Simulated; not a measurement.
**Th, one cell by several methods**

```
Th
1.0
    -2.05500    2.05500    2.05500
     2.05500   -2.05500    2.05500
     2.05500    2.05500   -2.05500
Th
1
Direct
  0.00000 0.00000 0.00000
```

The geometry is COD entry 9008553, unchecked; take it as a test cell.

Methods: DFT, PBE, PAW with the program's default frozen-core files, fully relativistic files with spin-orbit coupling; DFT, PBE, all-electron LAPW, Dirac equation with spin-orbit coupling.

For PAW: a Γ-centred 14×14×14 k mesh, Fermi–Dirac smearing of 0.03 eV, cutoff 420 eV, no spin polarisation. LAPW targets a basis error of 1 meV/atom. The runs share mesh, smearing and spin set-up. Plane-wave (PAW) pressures include the program's estimate of the Pulay term.

Stress and pressure are positive in compression.

Levels count from the Fermi level.

| quantity | PAW | LAPW |
| --- | --- | --- |
| pressure (GPa) | -3.52 | ? |
| highest filled level at P (eV) | -0.459 | -0.461 |
| lowest empty level at P (eV) | 0.737 | 0.737 |
| highest filled level at Γ (eV) | -4.628 | -4.631 |
| lowest empty level at Γ (eV) | ? | ? |

Question: Fill in "LAPW" for the row "pressure (GPa)".

Answer: -3.46.

Question: Fill in "PAW" for the row "lowest empty level at Γ (eV)".

Answer: 1.092.

Question: Give the missing entry: row "lowest empty level at Γ (eV)", column "LAPW".

Answer: 1.104.

Of two timed runs behind this, the shorter took 21 s of wall time and the longer 72 s, on one thread (processor not recorded). The program was a development build.
